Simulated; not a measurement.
## BaRuO₃: stable or not

It was relaxed at this level from a Materials Project cell.

Level of theory: DFT PBE, scalar-relativistic, plane waves, PAW. Settings of the last relaxation (5-atom cell): 420 eV, 10×10×10 k points, Gaussian smearing of 0.10 eV, collinear spin.

```cif
data_structure
_symmetry_space_group_name_H-M 'P 1'
_symmetry_Int_Tables_number 1
_cell_length_a 4.0377
_cell_length_b 4.0377
_cell_length_c 4.0377
_cell_angle_alpha 90.000
_cell_angle_beta 90.000
_cell_angle_gamma 90.000
_cell_volume 65.83
loop_
_atom_site_label
_atom_site_type_symbol
_atom_site_fract_x
_atom_site_fract_y
_atom_site_fract_z
_atom_site_occupancy
Ba1 Ba 0.00000 0.00000 0.00000 1
Ru1 Ru 0.50000 0.50000 0.50000 1
O1 O 0.50000 0.50000 0.00000 1
O2 O 0.50000 0.00000 0.50000 1
O3 O 0.00000 0.50000 0.50000 1
```

Energies over the elements count from the elements' standard structures at the same level (O₂ as a molecule), with no fitted energy shifts.

Q: These tests were run: energy against the elements; random kick, then relaxation without symmetry; phonons on a 2×2×2 q mesh. What do they show?

A:

| test | result |
| --- | --- |
| energy against the elements | −1.74 eV/atom |
| random kick, then relaxation without symmetry | returns |
| phonons on a 2×2×2 q mesh | imaginary modes down to 55i cm⁻¹ |

It fails one test: phonons on a 2×2×2 q mesh. So it isn't even a local minimum.

Another magnetic order may lie lower. The kick test ran on a coarse mesh. The run for the phonons used a 10×10×10 k mesh and Gaussian smearing of 0.20 eV. The cell carries site moments Ru 1.0; O 0.2 (×3) μB.

Wall time of the runs, where recorded: PBE single point (5 atoms), 3.4 s; PBE cell relaxation (2 runs, 5 atoms), 8.8 to 50 s each; PBE phonon run, 26 min. They ran on one thread of Intel Xeon 6975P-C (Granite Rapids). Launch command: `dft run input.yaml --threads 1 --pin off --max-ram 2560MiB --backend cpu --events-out ev --progress --plain --runs-dir out`. This isn't a like-for-like benchmark. The hosts were shared, and the program was a development build.
